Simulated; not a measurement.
LaSe:

```
CELL_PARAMETERS angstrom
0.00000 3.03000 3.03000
3.03000 0.00000 3.03000
3.03000 3.03000 0.00000
ATOMIC_POSITIONS crystal
La 0.00000 0.00000 0.00000
Se 0.50000 0.50000 0.50000
```

Base run:

| Quantity | Value |
| --- | --- |
| Program | unnamed code |
| Functional | LDA |
| Potentials or basis | built-in PAW |
| Cutoff | 420 eV (not typed: the program's choice for these potentials) |
| k mesh | 8 × 8 × 8 |
| Occupations | fermi-dirac, width 0.05 eV |
| Spin | no spin polarisation |

Its results: band gap on the k mesh none (metal or under the smearing width); pressure -3.1 GPa.

**Question.** The run is repeated on the same cell with these changes: functional from LDA to RPBE. What comes out?

**Answer.** Band gap on the k mesh none (metal or under the smearing width); pressure 3.5 GPa.

RPBE binds less tightly than LDA, so the same cell stands under more pressure.

Caveats: spin-orbit coupling is left out, which moves the levels of the heavy elements; the PAW data sets come from PBE, with cores solved anew for the run's functional, which leaves a small shift of forces and pressure.

Wall times with 2 atoms in the input: RPBE band structure, 1.3 s; LDA band structure, 1.6 s. They ran on 2 threads of Intel Xeon 6975P-C (Granite Rapids). This isn't a like-for-like benchmark. The hosts were shared with other jobs. The program was a development build.
